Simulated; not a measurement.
Runs of the program on HgTe (Coloradoite). Symmetry: F-43m, No. 216, cubic system. The conventional cell has a = 6.429 Å, b = 6.429 Å, c = 6.429 Å, α = 90.00°, β = 90.00°, γ = 90.00°. Hg (site symmetry -43m) has 4 Te at 2.78 Å as nearest neighbours. Around Te (site symmetry -43m) lie 4 Hg at 2.78 Å.

| level | pressure (GPa) |
| --- | --- |
| r2SCAN | 3.2 |
| LDA | 0.2 |
| PBE | (a) |
| PBEsol | 1.8 |

Alike in all rows: task band structure; potentials or basis all-electron LAPW, scalar-relativistic; no spin polarisation; cell as given; k mesh 7 × 7 × 7; cutoff (eV) 262; smearing fermi-dirac 0.05 eV; basis error allowed 0.001 eV/atom.

Q: Fill in the values left out.

A: (a) 4.6.

Timing: 4 timed runs behind this (inputs of 2 atoms) took 31 to 38 s of wall time each, on one thread of Arm Neoverse V2. The hosts were shared, and the program was a development build.
